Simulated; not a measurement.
(001) slab cut from the bulk of GaSb, 15 Å of vacuum:

```xyz
8
Lattice="4.3051 0.0000 0.0000 -2.1526 3.7283 0.0000 0.0000 0.0000 26.5468" Properties=species:S:1:pos:R:3 pbc="T T T"
Sb    0.0000    2.4856    7.5000
Ga    2.1526    1.2428    8.3955
Sb    2.1526    1.2428   11.0504
Ga    0.0000    2.4856   11.9459
Sb    0.0000    2.4856   14.6009
Ga    2.1526    1.2428   15.4963
Sb    2.1526    1.2428   18.1513
Ga    0.0000    2.4856   19.0468
```

Method: DFT PBEsol, scalar-relativistic, plane waves, PAW. Settings: cutoff 420 eV, Γ-centred mesh 9×9×1 on the computed 8-atom cell, Gaussian smearing of 0.10 eV; no spin polarisation. The cell repeats along c with a dipole correction in the vacuum.

This base run converges in 10 iterations with a largest force of 0.503 eV/Å and a work function of 3.83 eV on the top face.

One setting at a time is then changed, some of them on purpose to poor values; changes count from the base run, energies are extrapolated to zero smearing, γ keeps the base's bulk energy, atoms stay where they are, a change of functional drops any dispersion correction, and risky runs are capped at 50 to 100 iterations.

Task: What happens with occupations gaussian 1.5 eV?

Result: It converges in 8 iterations; ΔE (meV/atom) -9.2, Δγ (J/m²) -0.037, Δφ top (eV) +0.47, largest force (eV/Å) 0.271, largest change of a force (eV/Å) 0.464.

Task: What happens with functional PBE?

Result: It converges in 11 iterations; Δφ top (eV) -0.08, largest force (eV/Å) 0.548, largest change of a force (eV/Å) 0.235.

Task: What happens with no dipole correction, vacuum of 8 Å?

Result: It converges in 14 iterations; ΔE (meV/atom) -2.8, Δγ (J/m²) -0.011, largest force (eV/Å) 0.530, largest change of a force (eV/Å) 0.029.

Task: What happens with functional r2SCAN (500 eV)?

Result: It converges in 11 iterations; Δφ top (eV) +0.03, largest force (eV/Å) 0.594, largest change of a force (eV/Å) 0.090.

Task: What happens with occupations gaussian 0.5 eV?

Result: It converges in 9 iterations; ΔE (meV/atom) -6.2, Δγ (J/m²) -0.025, Δφ top (eV) +0.18, largest force (eV/Å) 0.385, largest change of a force (eV/Å) 0.118.

Spin-orbit coupling is left out, which matters for the bands of heavy elements. In some of the runs (cutoff 120) charge leaks into the vacuum, so their work functions can be off.

The reference crystal is the wurtzite form of GaSb, which isn't its usual structure.

Cost: 10 runs of about 7.1 core-minutes in all, on Intel Xeon Platinum 8488C (Sapphire Rapids) (shared hosts).